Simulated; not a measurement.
**ReNCl4 under changes of volume**

One of the cells (26.507 Å³/atom); the others are scaled copies at fixed shape and fractional positions:

```
Re Cl N
1.0
    -4.40100    4.40100    2.05283
     4.40100   -4.40100    2.05283
     4.40100    4.40100   -2.05283
Re Cl N
1 4 1
Direct
  0.98558 0.98558 0.00000
  0.32133 0.13911 0.31770
  0.00364 0.32133 0.18222
  0.13911 0.82142 0.81778
  0.82142 0.00364 0.68231
  0.57382 0.57382 0.00000
```

The cell comes from a database or a generator and needn't be the stable form of this composition.

| Property | Result |
| --- | --- |
| Program | unnamed code |
| Functional | PBE |
| Potentials or basis | built-in PAW |
| Cutoff | 420 eV (not typed: the program's choice for these potentials) |
| k mesh | 7 × 7 × 7 |
| Occupations | fermi-dirac, width 0.05 eV |
| Spin | no spin polarisation |

```csv
volume (Å³/atom),energy over the lowest point (meV/atom),pressure (GPa),gap on the mesh (eV),largest force (eV/Å)
24.917,18.05,4.4,1.18,1.380
25.447,6.47,2.6,1.15,0.651
25.977,?,?,?,?
26.507,0.00,-0.5,1.11,0.662
27.037,3.96,-1.8,1.08,1.253
27.568,12.04,-3.0,1.06,1.803
28.098,23.83,-4.1,1.04,2.316
```

Q: What does the run at 25.977 Å³/atom give?

A: Energy over the lowest point 0.65 meV/atom; pressure 0.9 GPa; gap on the mesh 1.13 eV; largest force 0.182 eV/Å.

Worked out: A Birch-Murnaghan fit of order 3 (a polynomial in V^(-2/3)) to the other rows has its minimum at 26.31 Å³/atom with B0 = V·E''(V) = 72 GPa and B' = 4.5 at fixed shape and positions, which overstates the stiffness. It gives 0.66 meV/atom at 25.977 Å³/atom, against the run's 0.65, and -dE/dV = 0.9 GPa, against 0.9. A straight line through the other rows of the gap, of slope -1.16 eV per unit of ln V, gives 1.13 eV, against the run's 1.13.

Energies are extrapolated to zero smearing.

Caveats: odd divisions of the mesh miss points on the zone boundary, where band edges often lie, so the gap on the mesh can be too wide; spin-orbit coupling is left out, which moves the levels of the heavy elements; forces of over 1 eV/Å show positions far from the minimum, so gaps and moduli don't describe the material at rest (some runs).

A mesh can miss the band edges.

Time and hardware: 7 timed runs behind this (PBE single point; inputs of 6 atoms) needed 8.6 to 14 s of wall time each (median 9.2 s), on 2 threads of Arm Neoverse V2. Launch command: `dft run input.yaml --threads 2 --pin off --max-ram 5120MiB --backend cpu --events-out ev --progress --plain --runs-dir out`. The hosts were shared, so the times are rough. The program was a development build.
